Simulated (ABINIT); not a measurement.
Crystal: Li3ClO.

```
Cl O Li
1.0
     3.90834    0.00000    0.00000
     0.00000    3.90834    0.00000
     0.00000    0.00000    3.90834
Cl O Li
1 1 3
Cartesian
  0.0000 0.0000 0.0000
  1.9542 1.9542 1.9542
  1.9542 1.9542 0.0000
  1.9542 0.0000 1.9542
  0.0000 1.9542 1.9542
```

The cell comes from a database or a generator and needn't be the stable form of this composition.

```yaml
Program: ABINIT 10.8.3 (patched build)
Task: relaxation of cell and atoms
Functional: PBEsol
Potentials_or_basis: PseudoDojo NC SR PBEsol v0.4.1 standard
Cutoff: 1143 eV
k_mesh: 5 × 5 × 5
Occupations: fermi-dirac, width 0.05 eV
Spin: no spin polarisation
```

At the start: pressure -2.7 GPa; volume 11.94 Å³/atom.

Task: Where does the relaxation end?

Result: Over 5 steps the energy falls by 5.7 meV/atom and the volume is 11.30 Å³/atom (-5.3 %); space group Pm-3m (No. 221, to 0.05 Å).

The path:
| step | energy change (eV) | largest force (eV/Å) | pressure (GPa) | volume (Å³) |
| --- | --- | --- | --- | --- |
| 1 | 0.0000 | 0.0000 | -2.74 | 59.70 |
| 2 | -0.0080 | 0.0000 | -2.36 | 59.20 |
| 3 | -0.0284 | 0.0000 | 0.19 | 56.33 |
| 4 | -0.0285 | 0.0000 | -0.01 | 56.53 |
| 5 | -0.0285 | 0.0000 | 0.00 | 56.52 |

Final structure:
```
CELL_PARAMETERS angstrom
3.83767 0.00000 0.00000
0.00000 3.83767 0.00000
0.00000 0.00000 3.83767
ATOMIC_POSITIONS crystal
Cl 0.00000 0.00000 0.00000
O 0.50000 0.50000 0.50000
Li 0.50000 0.50000 0.00000
Li 0.50000 0.00000 0.50000
Li 0.00000 0.50000 0.50000
```

Time and hardware: the PBEsol cell relaxation behind this (5 atoms in its input) needed 70 s (wall time) on one thread of AMD EPYC 9R45 (Zen 5). Command: `abinit run.abi > log 2>&1`. The host was shared, so the time is rough.
